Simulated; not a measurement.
Bands of MgSe

```
Mg Se
1.0
     4.22147    0.00000    0.00000
    -2.11073    3.65590    0.00000
     0.00000    0.00000    6.81672
Mg Se
2 2
Cartesian
  2.1107 1.2186 3.3969
  0.0000 2.4373 6.8052
  2.1107 1.2186 5.9761
  0.0000 2.4373 2.5678
```

Atoms are numbered in the order listed.

The conventional cell has a = 4.221 Å, b = 4.221 Å, c = 6.817 Å, α = 90.00°, β = 90.00°, γ = 120.00°. Around Mg (atom 1) lie 4 Se at 2.57 to 2.58 Å. Se (atom 3) has 4 Mg at 2.57 to 2.58 Å as nearest neighbours.

Structure from Materials Project entry mp-1018040 (possibly hypothetical), not relaxed further.

The calculation used an electronic-structure code, DFT, PBE, all-electron LAPW, scalar-relativistic.

Numerical set-up: a Γ-centred 7×7×4 k mesh, Fermi–Dirac smearing of 0.01 eV, basis error target 0.5 meV/atom, no spin polarisation.

Points in fractions of the reciprocal vectors of this cell: Γ (0, 0, 0), M (0.5, 0, 0), K (0.333, 0.333, 0), A (0, 0, 0.5), L (0.5, 0, 0.5), H (0.333, 0.333, 0.5). The path joins them by straight lines in the order Γ–M–K–Γ–A–L–H–A–L; legs that retrace an earlier one aren't tabulated. Energies are in eV from the top of the valence band.

Task: Is there a gap, and where are the band edges?

Result: 2.66 eV, direct at Γ.

Task: List the levels between -20 and 6.5 eV at the symmetry points.

Result: 
Γ: -11.67, -11.09, -3.24, -0.50 (×2), -0.06 (×2), 0.00, 2.66, 3.93
M: -11.12, -10.93, -3.03, -2.52, -1.91, -1.20, -0.95, -0.43, 4.19, 4.68, 5.16
K: -10.98 (×2), -2.41, -2.39 (×2), -1.36 (×2), -1.35, 4.39
A: -11.40 (×2), -2.00 (×2), -0.29 (×4), 4.18 (×2)
L: -11.02 (×2), -3.13 (×2), -0.85 (×2), -0.84 (×2), 4.06 (×2), 5.59 (×2)
H: -10.97 (×2), -2.85 (×2), -1.96 (×2), -0.56 (×2), 5.03 (×2), 6.00 (×2)

Kohn–Sham gaps of semilocal functionals usually fall short of measured ones.

A run of the calculation behind this (4 atoms in its input) took 73 s on one thread of Arm Neoverse V1. Command: `dft run input.yaml --threads 1 --pin off --max-ram 4096MiB --backend cpu --events-out ev --progress --plain --runs-dir out`. The host was shared, and the program was a development build.
